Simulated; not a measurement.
**SiO₂: moving Si off its site**

SiO₂, P4_2/mnm, a = 4.185 Å, c = 2.669 Å. This isn't the usual stable structure of the compound. The program: r2SCAN, PAW, 500 eV, Γ-centred 6×6×8 mesh on 6 atoms, Gaussian smearing 0.05 eV; no spin polarisation.

```xyz
6
Lattice="4.1854 0.0000 0.0000 0.0000 4.1854 0.0000 0.0000 0.0000 2.6687" Properties=species:S:1:pos:R:3 pbc="T T T"
Si    2.0927    2.0927    1.3344
Si    0.0000    0.0000    0.0000
O     2.9042    2.9042    0.0000
O     0.8115    3.3739    1.3344
O     1.2812    1.2812    0.0000
O     3.3739    0.8115    1.3344
```

Atom 1 (Si) moves by x along the unit vector (0.000, 0.000, 1.000), with its periodic images; all else is held. y is the free energy of the cell over the start, F the force along the path summed over the moved atoms. Symmetry makes y even in x.

```
 x (Å) y (meV) F (eV/Å)
-0.300   1127.4      8.01
-0.100    117.8      2.38
 0.000      0.0      0.00
 0.050     29.3     -1.17
 0.150        ?         ?
 0.200    482.6     -4.98
 0.250    767.2     -6.43
```

**Question.** Fit y = c2 x² + c4 x⁴ to the energies of the other rows, give the force constant, and predict energy and force of the missing row.

**Answer.** Least squares on the rows shown. y = 11697 x² + 9218.0 x⁴. The force constant is 2 c2 = 23.4 eV/Å² (for all images moving together, not for a lone atom). The force −dy/dx at the missing row is -3.63 eV/Å (computed -3.63). At x = 0.150 the fit asked for gives 267.8 meV. The run gave 267.8 meV, the same to the digits shown.

Run times: 7 of the runs behind this (r2SCAN single point; inputs of 6 atoms) took 4.7 to 9.5 s of wall time each (median 7.1 s), on 1 to 2 threads of Intel Xeon 6975P-C (Granite Rapids) or virtual AMD Turin (Zen 5). Launch command of the longest: `dft run input.yaml --threads 1 --pin off --max-ram 2560MiB --backend cpu --events-out ev --progress --plain --runs-dir out`. The hosts were shared, and the program was a development build.
